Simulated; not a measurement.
# ZnNi: other elements on the same sites, part 3 of 4

Aim: put other elements on the sites of ZnNi (Zn → Mn; Ni → Cu), relax each crystal within the symmetry of the start, and see how size, gap and stability follow.

DFT r2SCAN, scalar-relativistic, plane waves, PAW. Earlier steps stand in the parts before.

### 5 Full relaxation (MnNi)

Input file input.yaml:

```yaml
crystal:
  lattice:
    - [2.922144711, 0.0, 0.0]
    - [0.0, 2.922144711, 0.0]
    - [0.0, 0.0, 2.922144711]
  atoms:
    - { symbol: Mn, position: [0.5, 0.5, 0.5], spin: 4.18 }
    - { symbol: Ni, position: [0.0, 0.0, 0.0], spin: 1.13 }
basis:
  ecutwfc: 500
kpoints:
  mp_grid: { grid: [14, 14, 14] }
hamiltonian:
  xc: r2scan
scf:
  occupations: { method: gaussian, width: 0.1 }
output:
  forces: true
  stress: true
  eigenvalues: true
  populations: true
magnetization:
  spin_polarized: true
relax:
  adjacent_minimum: "off"
  f_tol: 0.01
  max_steps: 60
  cell: { stress_tol: 0.1 }
```

On the command line:

```bash
$ dft run input.yaml --threads 1 --pin off --max-ram 2560MiB --backend cpu --events-out ev --progress --plain --runs-dir out
```

Output:

```text
Warning: RAYON_NUM_THREADS=1 ignored (pool sized by the plan → 1); use --threads N
[... 10 set-up lines as earlier in the session ...]
Crystal: 2 atoms, lattice volume = 24.952 Å³
Basis set: ecut = 500 eV, 619 PW (Γ), exchange–correlation on 96×96×96 points (64 copies of the dense FFT grid, shifted against one another)
Bands: 24, of which v1, the nominal top of the filled ones, is band 17 counted from 1 (16 counted from 0)
[... 1 set-up line as earlier in the session ...]
Space group: Pm-3m (ITA 221), of the structure as read, at distance tolerance 2.9e-5 Å
Magnetic group: BNS 221.92 (UNI 1594), of the structure as read, at distance tolerance 2.9e-5 Å
k-points: 120 of 2744
[... 8 set-up lines as earlier in the session ...]
Starting moments: Σ|m| = 5.31 μB on 2 of 2 sites
[... 2 set-up lines as earlier in the session ...]
iter 1 solved again at ethr=1.63e-3 eV; its pass at ethr=3.10e-3 eV (dr2=5.37e-1 eV) is discarded
SCF iter   1: F=—  HF=-9748.503771 eV  |F-HF|=—  |Δ(HF+E_count)|=         —  Δρ=4.17e-2 (↑3.19e-2 ↓4.17e-2)  dr2=5.67e-1  dr2_τ=8.63e-3  dr2_m=1.50e-1  M=4.826 μB ∫|m|=4.926 μB  β_m=1.00  ethr=1.63e-3  ⟨swp⟩=3.1  Hψ=32776  notcnv=0
Mixer restart at iter 1: flushing history
preconditioner: auto → none  [metal: Δε(μ)=0.015 eV  Ē_g=10.435 eV  σ=0.100 eV  W_gap=0.08  n_scr=6 (ndim 8)  ℏωp=30.6 eV  f_vac=0.000  D(μ)=1.20/eV (n_scr^D=6)  sad-step TF]
SCF iter   2: F=—  HF=-9748.730329 eV  |F-HF|=—  |Δ(HF+E_count)|=   2.27e-1  Δρ=2.21e-2 (↑1.65e-2 ↓2.21e-2)  dr2=9.59e-2  dr2_τ=1.36e-3  dr2_m=4.08e-2  M=4.843 μB ∫|m|=5.071 μB  β_m=1.00  ethr=1.63e-3  ⟨swp⟩=3.8  Hψ=13587  notcnv=0  defer=44  κ⁻¹=1.0e0(r=1)
SCF iter   3: F=—  HF=-9749.259379 eV  |F-HF|=—  |Δ(HF+E_count)|=         —  Δρ=4.32e-2 (↑1.45e-2 ↓4.32e-2)  dr2=2.35e-1  dr2_τ=1.20e-3  dr2_m=1.28e-1  M=5.000 μB ∫|m|=5.288 μB  β_m=1.00  ethr=2.91e-4  ⟨swp⟩=2.5  Hψ=10503  notcnv=0  defer=456
Mixer restart at iter 3: flushing history
SCF iter   4: F=—  HF=-9750.632952 eV  |F-HF|=—  |Δ(HF+E_count)|=    1.37e0  Δρ=1.30e-1 (↑6.18e-2 ↓1.30e-1)  dr2=5.03e0  dr2_τ=6.96e-3  dr2_m=5.07e-1  M=4.774 μB ∫|m|=5.088 μB  β_m=1.00  ethr=1.52e-4  ⟨swp⟩=3.8  Hψ=14751  notcnv=0  defer=454
SCF iter   5: F=—  HF=-9749.870136 eV  |F-HF|=—  |Δ(HF+E_count)|=   7.63e-1  Δρ=8.34e-2 (↑1.45e-2 ↓8.34e-2)  dr2=1.57e0  dr2_τ=1.32e-2  dr2_m=3.13e-1  M=4.990 μB ∫|m|=5.302 μB  β_m=1.00  ethr=1.52e-4  ⟨swp⟩=4.1  Hψ=18473  notcnv=0  defer=465  κ⁻¹=1.0e0(r=1)
SCF iter   6: F=—  HF=-9749.804330 eV  |F-HF|=—  |Δ(HF+E_count)|=   6.58e-2  Δρ=1.23e-2 (↑8.72e-3 ↓1.23e-2)  dr2=5.62e-2  dr2_τ=7.12e-4  dr2_m=8.45e-3  M=4.869 μB ∫|m|=5.171 μB  β_m=1.00  ethr=1.52e-4  ⟨swp⟩=3.0  Hψ=14043  notcnv=0  defer=455  κ⁻¹=1.6e-2(r=2)
SCF iter   7: F=—  HF=-9749.839284 eV  |F-HF|=—  |Δ(HF+E_count)|=   3.50e-2  Δρ=6.62e-3 (↑2.80e-3 ↓6.62e-3)  dr2=1.41e-2  dr2_τ=5.27e-5  dr2_m=1.43e-3  M=4.869 μB ∫|m|=5.172 μB  β_m=1.00  ethr=1.52e-4  ⟨swp⟩=2.1  Hψ=7951  notcnv=0  defer=453  κ⁻¹=8.8e-4(r=3)
SCF iter   8: F=—  HF=-9749.855577 eV  |F-HF|=—  |Δ(HF+E_count)|=   1.63e-2  Δρ=5.69e-3 (↑1.84e-3 ↓5.69e-3)  dr2=8.43e-3  dr2_τ=2.96e-5  dr2_m=1.36e-3  M=4.857 μB ∫|m|=5.161 μB  β_m=1.00  ethr=4.27e-5  ⟨swp⟩=1.0  Hψ=5763  notcnv=0  defer=453  κ⁻¹=9.9e-6(r=4)
SCF iter   9: F=—  HF=-9749.874177 eV  |F-HF|=—  |Δ(HF+E_count)|=   1.86e-2  Δρ=1.70e-3 (↑6.04e-4 ↓1.70e-3)  dr2=5.50e-4  dr2_τ=2.35e-6  dr2_m=1.43e-4  M=4.830 μB ∫|m|=5.134 μB  β_m=1.00  ethr=2.55e-5  ⟨swp⟩=2.0  Hψ=9650  notcnv=0  defer=454  κ⁻¹=1.4e-6(r=5)
SCF iter  10: F=—  HF=-9749.876534 eV  |F-HF|=—  |Δ(HF+E_count)|=   2.36e-3  Δρ=6.93e-4 (↑4.95e-4 ↓6.93e-4)  dr2=5.92e-5  dr2_τ=8.91e-7  dr2_m=3.06e-5  M=4.821 μB ∫|m|=5.123 μB  β_m=1.00  ethr=1.67e-6  ⟨swp⟩=2.0  Hψ=10083  notcnv=0  defer=455  κ⁻¹=5.9e-7(r=6)
SCF iter  11: F=—  HF=-9749.877403 eV  |F-HF|=—  |Δ(HF+E_count)|=   8.69e-4  Δρ=3.63e-4 (↑2.78e-4 ↓3.63e-4)  dr2=2.79e-5  dr2_τ=3.28e-7  dr2_m=8.34e-6  M=4.813 μB ∫|m|=5.115 μB  β_m=1.00  ethr=1.79e-7  ⟨swp⟩=2.0  Hψ=9786  notcnv=0  defer=455  κ⁻¹=2.8e-7(r=7)
SCF iter  12: F=—  HF=-9749.877700 eV  |F-HF|=—  |Δ(HF+E_count)|=   2.97e-4  Δρ=7.23e-5 (↑3.76e-5 ↓7.23e-5)  dr2=1.95e-6  dr2_τ=1.24e-8  dr2_m=1.58e-7  M=4.808 μB ∫|m|=5.109 μB  β_m=1.00  ethr=8.45e-8  ⟨swp⟩=2.0  Hψ=9821  notcnv=0  defer=455  κ⁻¹=7.7e-9(r=8)
SCF iter  13: F=—  HF=-9749.877710 eV  |F-HF|=—  |Δ(HF+E_count)|=   1.00e-5  Δρ=1.82e-5 (↑1.82e-5 ↓1.64e-5)  dr2=1.30e-7  dr2_τ=3.92e-9  dr2_m=1.83e-9  M=4.808 μB ∫|m|=5.109 μB  β_m=1.00  ethr=5.90e-9  ⟨swp⟩=2.0  Hψ=9831  notcnv=0  defer=452  κ⁻¹=1.8e-8(r=8)
SCF iter  14: F=—  HF=-9749.877713 eV  |F-HF|=—  |Δ(HF+E_count)|=   3.18e-6  Δρ=1.82e-5 (↑5.78e-6 ↓1.82e-5)  dr2=6.17e-8  dr2_τ=5.23e-10  dr2_m=1.59e-8  M=4.809 μB ∫|m|=5.109 μB  β_m=1.00  ethr=3.95e-10  ⟨swp⟩=2.0  Hψ=9771  notcnv=0  defer=452  κ⁻¹=5.8e-7(r=8)
SCF iter  15: F=—  HF=-9749.877714 eV  |F-HF|=—  |Δ(HF+E_count)|=   7.40e-7  Δρ=5.87e-6 (↑2.23e-6 ↓5.87e-6)  dr2=3.78e-9  dr2_τ=4.27e-11  dr2_m=2.50e-9  M=4.809 μB ∫|m|=5.109 μB  β_m=1.00  ethr=1.87e-10  ⟨swp⟩=2.0  Hψ=9766  notcnv=0  defer=452  κ⁻¹=1.7e-7(r=8)
SCF iter  16: F=-9749.877714 eV  HF=-9749.877714 eV  |F-HF|=2.72e-9  |Δ(HF+E_count)|=   4.22e-8  Δρ=7.23e-6 (↑1.34e-6 ↓7.23e-6)  dr2=1.14e-8  dr2_τ=3.58e-11  dr2_m=2.40e-9  M=4.809 μB ∫|m|=5.109 μB  ethr=1.14e-11  ⟨swp⟩=6.5  Hψ=24273  notcnv=0
SCF 1 converged in 16 iterations: F = -9749.877714 eV  dr2 = 1.14e-8
relax step   1: F+E_penalty+E_count = -9749.87771357 eV  Δ(F+E_penalty+E_count) = +0.000e0 eV  max|allowed force component| = 3.714e-29 eV/Å  Δτ_max = 0.0000 Å  P = -0.180 GPa  Ω = 24.952 Å³  (16 SCF iters, dr2 threshold 1.00e-7 eV, accepted)
Crystal: 2 atoms, lattice volume = 24.932 Å³
Initial density: handed on by an earlier stage of this run
Starting moments: Σ|m| = 5.31 μB on 2 of 2 sites; this step starts from the density that it was given
Initial wavefunctions: those handed on with the density
iter 1 solved again at ethr=2.84e-8 eV; its pass at ethr=3.10e-3 eV (dr2=9.37e-6 eV) is discarded
SCF iter   1: F=—  HF=-9749.877730 eV  |F-HF|=—  |Δ(HF+E_count)|=         —  Δρ=1.82e-4 (↑1.82e-4 ↓1.42e-4)  dr2=9.38e-6  dr2_τ=3.05e-6  dr2_m=2.59e-6  M=4.808 μB ∫|m|=5.108 μB  β_m=1.00  ethr=2.84e-8  ⟨swp⟩=2.0  Hψ=26684  notcnv=0
preconditioner: auto → none  [metal: Δε(μ)=0.011 eV  Ē_g=10.710 eV  σ=0.100 eV  W_gap=0.06  n_scr=0 (ndim 8)  ℏωp=30.7 eV  f_vac=0.000  D(μ)=0.99/eV (n_scr^D=6)]
SCF iter   2: F=—  HF=-9749.877744 eV  |F-HF|=—  |Δ(HF+E_count)|=   1.40e-5  Δρ=6.36e-5 (↑5.40e-5 ↓6.36e-5)  dr2=9.33e-7  dr2_τ=2.90e-8  dr2_m=3.69e-7  M=4.808 μB ∫|m|=5.108 μB  β_m=1.00  ethr=2.84e-8  ⟨swp⟩=2.1  Hψ=8924  notcnv=0  κ⁻¹=1.0e0(r=1)
SCF iter   3: F=—  HF=-9749.877745 eV  |F-HF|=—  |Δ(HF+E_count)|=   7.45e-7  Δρ=1.66e-5 (↑1.66e-5 ↓1.14e-5)  dr2=3.00e-8  dr2_τ=7.02e-10  dr2_m=2.06e-8  M=4.808 μB ∫|m|=5.108 μB  β_m=1.00  ethr=2.83e-9  ⟨swp⟩=2.2  Hψ=8360  notcnv=0  κ⁻¹=1.6e-2(r=2)
SCF iter   4: F=—  HF=-9749.877745 eV  |F-HF|=—  |Δ(HF+E_count)|=   5.86e-7  Δρ=9.02e-6 (↑7.02e-6 ↓9.02e-6)  dr2=1.93e-8  dr2_τ=5.90e-10  dr2_m=1.52e-9  M=4.808 μB ∫|m|=5.108 μB  β_m=1.00  ethr=9.09e-11  ⟨swp⟩=2.0  Hψ=9632  notcnv=0  κ⁻¹=7.4e-4(r=3)
SCF iter   5: F=—  HF=-9749.877746 eV  |F-HF|=—  |Δ(HF+E_count)|=   3.63e-7  Δρ=8.96e-6 (↑5.47e-6 ↓8.96e-6)  dr2=1.90e-8  dr2_τ=2.97e-10  dr2_m=2.04e-9  M=4.808 μB ∫|m|=5.108 μB  β_m=1.00  ethr=5.85e-11  ⟨swp⟩=2.0  Hψ=8970  notcnv=0  κ⁻¹=4.0e-5(r=4)
SCF iter   6: F=—  HF=-9749.877746 eV  |F-HF|=—  |Δ(HF+E_count)|=   4.41e-7  Δρ=7.57e-6 (↑4.62e-6 ↓7.57e-6)  dr2=1.68e-8  dr2_τ=1.04e-10  dr2_m=1.56e-9  M=4.808 μB ∫|m|=5.108 μB  β_m=1.00  ethr=5.75e-11  ⟨swp⟩=2.4  Hψ=9607  notcnv=0  κ⁻¹=6.6e-6(r=5)
SCF iter   7: F=—  HF=-9749.877747 eV  |F-HF|=—  |Δ(HF+E_count)|=   4.68e-7  Δρ=5.02e-6 (↑3.21e-6 ↓5.02e-6)  dr2=7.95e-9  dr2_τ=3.02e-11  dr2_m=5.82e-10  M=4.808 μB ∫|m|=5.108 μB  β_m=1.00  ethr=5.10e-11  ⟨swp⟩=2.0  Hψ=9622  notcnv=0  κ⁻¹=2.7e-6(r=6)
SCF iter   8: F=—  HF=-9749.877747 eV  |F-HF|=—  |Δ(HF+E_count)|=   2.43e-7  Δρ=2.09e-6 (↑1.27e-6 ↓2.09e-6)  dr2=5.34e-10  dr2_τ=5.51e-12  dr2_m=2.79e-10  M=4.808 μB ∫|m|=5.108 μB  β_m=1.00  ethr=2.41e-11  ⟨swp⟩=2.1  Hψ=9786  notcnv=0  κ⁻¹=1.2e-6(r=7)
SCF iter   9: F=—  HF=-9749.877747 eV  |F-HF|=—  |Δ(HF+E_count)|=   4.60e-9  Δρ=1.96e-6 (↑1.06e-6 ↓1.96e-6)  dr2=5.58e-10  dr2_τ=4.09e-12  dr2_m=2.14e-10  M=4.808 μB ∫|m|=5.108 μB  β_m=1.00  ethr=1.62e-12  ⟨swp⟩=2.1  Hψ=7299  notcnv=0  κ⁻¹=2.7e-7(r=8)
SCF iter  10: F=-9749.877747 eV  HF=-9749.877747 eV  |F-HF|=4.91e-8  |Δ(HF+E_count)|=   2.46e-8  Δρ=1.40e-5 (↑3.37e-6 ↓1.40e-5)  dr2=5.93e-8  dr2_τ=1.36e-10  dr2_m=8.06e-9  M=4.807 μB ∫|m|=5.108 μB  ethr=1.62e-12  ⟨swp⟩=1.9  Hψ=18863  notcnv=0
SCF 2 converged in 10 iterations: F = -9749.877747 eV  dr2 = 5.93e-8
relax step   2: F+E_penalty+E_count = -9749.87774692 eV  Δ(F+E_penalty+E_count) = -3.336e-5 eV  max|allowed force component| = 2.524e-29 eV/Å  Δτ_max = 0.0000 Å  P = -0.060 GPa  Ω = 24.932 Å³  energy of the carried Pulay correction = +1.853e-5 eV  (10 SCF iters, dr2 threshold 8.13e-8 eV, accepted)
Initial wavefunctions: pseudopotential atomic-orbital guess (no wavefunctions were taken with the density)
iter 1 solved again at ethr=2.00e-9 eV; its pass at ethr=3.10e-3 eV (dr2=6.61e-7 eV) is discarded
SCF iter   1: F=—  HF=-9749.877713 eV  |F-HF|=—  |Δ(HF+E_count)|=         —  Δρ=1.02e-5 (↑7.82e-6 ↓1.02e-5)  dr2=3.35e-8  dr2_τ=4.02e-10  dr2_m=2.49e-9  M=4.807 μB ∫|m|=5.108 μB  β_m=1.00  ethr=2.00e-9  ⟨swp⟩=4.4  Hψ=43160  notcnv=0
preconditioner: auto → none  [metal: Δε(μ)=0.011 eV  Ē_g=10.710 eV  σ=0.100 eV  W_gap=0.06  n_scr=0 (ndim 8)  ℏωp=30.7 eV  f_vac=0.000  D(μ)=1.00/eV (n_scr^D=6)]
SCF iter   2: F=—  HF=-9749.877713 eV  |F-HF|=—  |Δ(HF+E_count)|=   7.46e-8  Δρ=2.07e-5 (↑1.35e-5 ↓2.07e-5)  dr2=1.38e-7  dr2_τ=5.39e-10  dr2_m=1.44e-8  M=4.808 μB ∫|m|=5.108 μB  β_m=1.00  ethr=1.01e-10  ⟨swp⟩=2.0  Hψ=9648  notcnv=0  κ⁻¹=1.0e0(r=1)
SCF iter   3: F=—  HF=-9749.877713 eV  |F-HF|=—  |Δ(HF+E_count)|=   2.70e-8  Δρ=1.26e-5 (↑8.92e-6 ↓1.26e-5)  dr2=5.64e-8  dr2_τ=1.54e-10  dr2_m=4.66e-9  M=4.808 μB ∫|m|=5.108 μB  β_m=1.00  ethr=1.01e-10  ⟨swp⟩=2.2  Hψ=7652  notcnv=0  κ⁻¹=2.1e-3(r=2)
SCF iter   4: F=—  HF=-9749.877713 eV  |F-HF|=—  |Δ(HF+E_count)|=   8.79e-9  Δρ=9.21e-6 (↑6.51e-6 ↓9.21e-6)  dr2=3.05e-8  dr2_τ=9.11e-11  dr2_m=2.19e-9  M=4.808 μB ∫|m|=5.108 μB  β_m=1.00  ethr=1.01e-10  ⟨swp⟩=1.0  Hψ=5760  notcnv=0  κ⁻¹=7.8e-5(r=3)
SCF iter   5: F=—  HF=-9749.877713 eV  |F-HF|=—  |Δ(HF+E_count)|=   6.87e-9  Δρ=3.18e-6 (↑2.87e-6 ↓3.18e-6)  dr2=4.33e-9  dr2_τ=2.70e-11  dr2_m=2.22e-10  M=4.808 μB ∫|m|=5.108 μB  β_m=1.00  ethr=9.24e-11  ⟨swp⟩=1.0  Hψ=5761  notcnv=0  κ⁻¹=5.5e-5(r=4)
SCF iter   6: F=—  HF=-9749.877713 eV  |F-HF|=—  |Δ(HF+E_count)|=   1.05e-9  Δρ=1.72e-6 (↑1.72e-6 ↓1.69e-6)  dr2=1.28e-9  dr2_τ=1.32e-11  dr2_m=5.83e-11  M=4.808 μB ∫|m|=5.108 μB  β_m=1.00  ethr=1.31e-11  ⟨swp⟩=1.0  Hψ=5760  notcnv=0  κ⁻¹=1.1e-5(r=5)
SCF iter   7: F=—  HF=-9749.877713 eV  |F-HF|=—  |Δ(HF+E_count)|=   3.72e-9  Δρ=8.67e-7 (↑8.67e-7 ↓5.70e-7)  dr2=2.05e-10  dr2_τ=2.82e-12  dr2_m=1.06e-11  M=4.807 μB ∫|m|=5.108 μB  β_m=1.00  ethr=3.89e-12  ⟨swp⟩=2.1  Hψ=9173  notcnv=0  κ⁻¹=2.1e-6(r=6)
SCF iter   8: F=—  HF=-9749.877713 eV  |F-HF|=—  |Δ(HF+E_count)|=   1.52e-9  Δρ=9.97e-7 (↑9.97e-7 ↓8.20e-7)  dr2=3.50e-10  dr2_τ=2.61e-12  dr2_m=1.54e-11  M=4.807 μB ∫|m|=5.108 μB  β_m=1.00  ethr=1.00e-12  ⟨swp⟩=2.0  Hψ=7609  notcnv=0  κ⁻¹=1.3e-6(r=7)
SCF iter   9: F=—  HF=-9749.877713 eV  |F-HF|=—  |Δ(HF+E_count)|=   1.88e-9  Δρ=5.80e-7 (↑5.80e-7 ↓3.96e-7)  dr2=1.04e-10  dr2_τ=6.24e-13  dr2_m=4.29e-12  M=4.807 μB ∫|m|=5.108 μB  β_m=1.00  ethr=1.00e-12  ⟨swp⟩=2.0  Hψ=7825  notcnv=0  κ⁻¹=9.5e-7(r=8)
SCF iter  10: F=—  HF=-9749.877713 eV  |F-HF|=—  |Δ(HF+E_count)|=  8.97e-10  Δρ=4.76e-7 (↑1.83e-7 ↓4.76e-7)  dr2=4.68e-11  dr2_τ=1.62e-13  dr2_m=9.67e-12  M=4.807 μB ∫|m|=5.108 μB  β_m=1.00  ethr=1.00e-12  ⟨swp⟩=2.1  Hψ=7943  notcnv=0  κ⁻¹=2.8e-6(r=8)
SCF iter  11: F=—  HF=-9749.877713 eV  |F-HF|=—  |Δ(HF+E_count)|=  8.00e-11  Δρ=7.16e-8 (↑3.06e-8 ↓7.16e-8)  dr2=1.71e-12  dr2_τ=1.59e-14  dr2_m=1.95e-13  M=4.807 μB ∫|m|=5.108 μB  β_m=1.00  ethr=1.00e-12  ⟨swp⟩=2.0  Hψ=7074  notcnv=0  κ⁻¹=2.5e-6(r=8)
SCF iter  12: F=-9749.877713 eV  HF=-9749.877713 eV  |F-HF|=3.27e-11  |Δ(HF+E_count)|=  1.82e-11  Δρ=2.48e-7 (↑1.83e-7 ↓2.48e-7)  dr2=4.28e-11  dr2_τ=1.02e-13  dr2_m=1.92e-12  M=4.807 μB ∫|m|=5.108 μB  ethr=1.00e-12  ⟨swp⟩=3.0  Hψ=18995  notcnv=0
SCF 3 converged in 12 iterations: F = -9749.877713 eV  dr2 = 4.28e-11
relax step   3: F+E_penalty+E_count = -9749.87771339 eV  Δ(F+E_penalty+E_count) = +3.353e-5 eV  max|allowed force component| = 1.657e-29 eV/Å  Δτ_max = 0.0000 Å  P = -0.062 GPa  Ω = 24.932 Å³  stress off target by 6.16e-2 GPa  SCF on the basis re-selected at this cell (its energy is not comparable with the rows above)  (12 SCF iters)
basis re-selected at this cell: Δ(F+E_penalty+E_count) = +3.353e-5 eV, ΔP = -0.002 GPa vs the last step (what re-selecting the basis moved, of the pressure what is left beyond the Pulay correction that the steps carried, after the strain that the cell walked since its last selection, with what the two solves' SCF thresholds leave and, on support functions, any second-order correction that the steps lacked; it is no measure of the basis error at this ecutwfc). This SCF's stress stands 6.16e-2 GPa from its target on what of the cell is left free (relax.cell.stress_tol is 1.00e-1 GPa) and its largest allowed force component is 1.66e-29 eV/Å (relax.f_tol is 1.00e-2 eV/Å): within both
SCF converged after 12 iterations
Stability not checked: this state was not tested for a lower state beside it, because the mixer in use, unlike msr1, does not test its closes by its own steps (another_mixer; see scf.mixing.algorithm and scf.lower_state_search)
Magnetization: 4.8075 μB (18.9037 up, 14.0963 down)
Absolute magnetization: 5.1090 μB (∫|ρ↑−ρ↓|, with the PAW one-centre terms)
Spin contamination: 0.1392 ħ² per cell (⟨S²⟩ above its minimum at these occupations)
Per-site moments (μB) at R_I (Å): [(3.7805252781797294, 1.0436187222426394), (1.0156675672916127, 1.0436187222426394)]
Free energy (F): -9749.877713 eV
Harris-Foulkes:  -9749.877713 eV  (|F-HF|=3.27e-11)
Internal energy: -9749.872734 eV  (E = F + TS)
E sigma→0 (E₀):  -9749.875224 eV
Entropy (-TS):   -0.004979 eV (-2.490 meV/atom)
Fermi energy:    16.959720 eV
--- Per-component energies (eV) ---
  E_band       = -571.996276
  E_kinetic    = 582.308885
  E_local      = -5430.997797  (includes V_loc(G=0)·N_el)
  E_nonlocal   = 888.237493
  E_hartree    = 2262.232301
  E_xc         = -187.421342
  E_vxc        = -276.979347  (∫ρ·V_xc dr)
  E_paw        = -2957.451217  (= ΣΔE_a)
  E_vpaw       = -878.770877  (= ΣTr[D̂ρ^β])
  E_aug_tail   = 0.000227  (compensation charges beyond the density's cutoff)
  E_vtau       = 19.740504  (kinetic-family band-sum trace: ∫τ·v_τ [+ j·A + Jᵃ·Aᵃ] dr)
  E_ewald      = -4906.198173
  E_core_change = -0.583112  (= ΣΔE_core)
  E_smearing   = -0.004979  (= −TS)
  E_closure    = -0.000000  (closes the sum)
  Σ components = -9749.877713   (vs F -9749.877713, Δ=0.00e0)
--- Forces (eV/Å), atoms counted from 1 ---
  atom   1  Mn     0.00000000    -0.00000000     0.00000000
  atom   2  Ni     0.00000000     0.00000000    -0.00000000
  max |Σ_I F_I| component: 3.42e-29 eV/Å
--- Stress (GPa, compression-positive) ---
       -0.061598       0.000000       0.000000
        0.000000      -0.061598       0.000000
        0.000000       0.000000      -0.061598
  P = ⅓ Tr σ = -0.0616 GPa (-0.616 kbar)
--- Band table (eV; the first three rows and the last of 240) ---
  k-point 0 ↑: bands = ["-91.5518", "-67.9010", "-50.4354", "-50.4354", "-50.4354", "-35.3381", "-35.3381", "-35.3381", "7.6019", "11.3130", "11.3130", "13.4975", "13.4975", "13.4975", "14.4346", "14.4346", "15.5642", "15.5642", "15.5642", "25.3349", "25.3349", "25.3349", "30.9239", "30.9239"]
  k-point 1 ↑: bands = ["-91.5517", "-67.9007", "-50.4362", "-50.4353", "-50.4353", "-35.3419", "-35.3379", "-35.3379", "7.7039", "11.3520", "11.3526", "13.4972", "13.4972", "13.5220", "14.3971", "14.4498", "15.4895", "15.4895", "15.5383", "24.5641", "25.5181", "25.5181", "30.9552", "31.4813"]
  k-point 2 ↑: bands = ["-91.5516", "-67.8999", "-50.4386", "-50.4351", "-50.4351", "-35.3523", "-35.3372", "-35.3372", "8.0057", "11.4628", "11.4672", "13.4990", "13.4990", "13.5943", "14.2858", "14.4937", "15.2854", "15.2854", "15.4621", "22.9404", "26.0463", "26.0463", "31.0507", "32.2964"]
  k-point 119 ↓: bands = ["-89.7606", "-62.4510", "-48.7082", "-48.7082", "-48.7082", "-29.9990", "-29.9990", "-29.9990", "13.6299", "13.6299", "13.6299", "15.3682", "15.3682", "15.3682", "16.7564", "16.7564", "20.6139", "20.6139", "24.8035", "24.8035", "24.8035", "24.8636", "26.1073", "26.1073"]
--- Relaxed structure (2 steps of the walk, 2 accepted, 1 SCFs on fresh bases) ---
  F+E_penalty+E_count = -9749.87771339 eV   max|allowed force component| = 1.657e-29 eV/Å   (the final SCF, on the basis selected at the relaxed cell)
  cell:  # Å, volume = 24.9323 Å³
    - [2.9213747889363453, -1.6049416203226965e-35, 1.6049416203226965e-35]
    - [-1.6049416203226965e-35, 2.9213747889363453, 0.0]
    - [8.024708101613482e-36, 0.0, 2.9213747889363453]
  atoms:
    - { symbol: Mn, position: [0.49999999999999994, 0.49999999999999994, 0.49999999999999994] }
    - { symbol: Ni, position: [5.3636145916949526e-39, -4.446757595617666e-145, 0.0] }
--- Löwdin populations: 2 sites ---
  site symbol       q [e]    m [muB]
     0     Mn     14.6385     4.0408
     1     Ni     17.8333     0.9294
  spilling = 0.016006 (of n_electrons = 33.000000)
```

It took 41 s on 1 thread of Intel Xeon 6975P-C (Granite Rapids), shared host; peak memory 0.56 GiB.

Step by step:

| step | energy from step 1 (eV/cell) | largest force component (eV/Å) | pressure (GPa) | volume (Å³) |
| --- | --- | --- | --- | --- |
| 1 | 0.0000 | 0.0000 | -0.18 | 24.95 |
| 2 | 0.0000 | 0.0000 | -0.06 | 24.93 |
| 3 | 0.0000 | 0.0000 | -0.06 | 24.93 |

Step 1 is the start. Step 3 repeats the geometry before it on a plane-wave basis chosen anew for that cell, so its energy need not be comparable with the rows above.

|  | before | after | change |
| --- | --- | --- | --- |
| a (Å) | 2.922 | 2.921 | 0.0 % |
| b (Å) | 2.922 | 2.921 | 0.0 % |
| c (Å) | 2.922 | 2.921 | 0.0 % |
| volume (Å³/atom) | 12.48 | 12.47 | -0.1 % |
| shortest distance (Å) | 2.531 | 2.530 | 0.0 % |
| space group (0.01 Å) | Pm-3m | Pm-3m | same |

The run keeps the 48 symmetry operations of the start, so it could not have lowered the symmetry.

By site:

```
atom  moment in the atom's sphere (μB)  Löwdin electrons
 Mn1                              3.78             14.64
 Ni2                              1.02             17.83
```

The Löwdin counts miss 0.53 of the 33 electrons, which the atomic orbitals do not span, so they are no charges.

### 6 Ni → Cu: the starting cell

The start of ZnCu: fractional positions of relaxed ZnNi, cell scaled by 1.022, a guess from tabulated radii.

[end of part 3 of 4]
